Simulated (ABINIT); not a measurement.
MnPt in ABINIT: the effect of potentials

Crystal: MnPt.

```
Pt Mn
1.0
     2.83000    0.00000    0.00000
     0.00000    2.83000    0.00000
     0.00000    0.00000    3.66000
Pt Mn
1 1
Direct
  0.50000 0.50000 0.50000
  0.00000 0.00000 0.00000
```

Alike in all runs:

```yaml
Program: ABINIT 10.8.3 (patched build)
Task: single point
Functional: PBE
k_mesh: 7 × 7 × 6
Occupations: fermi-dirac, width 0.05 eV
Spin: collinear spin, ferromagnetic start
Starting_moments: "[0.0, 4.0] μB"
```

```tsv
potentials	cutoff	pressure (GPa)	moment (μB)
PseudoDojo NC SR PBE v0.4.1 standard	1306 eV	6.3	4.33
PseudoDojo NC SR PBE v0.5 standard	1306 eV	6.3	4.33
SG15 NC PBE v1.2	952 eV	7.4	4.37
unnamed-code NC PBE	1306 eV	?	?
```

Problem. What does the run with potentials unnamed-code NC PBE give?

Solution. Pressure 5.2 GPa; moment 4.24 μB.

Run times: 4 timed runs behind this (PBE single point; inputs of 2 atoms) took 2.6 to 4 min of wall time each, on one thread of Arm Neoverse V2. Launch command: `abinit run.abi > log 2>&1`. The hosts were shared with other jobs, which can slow a run.
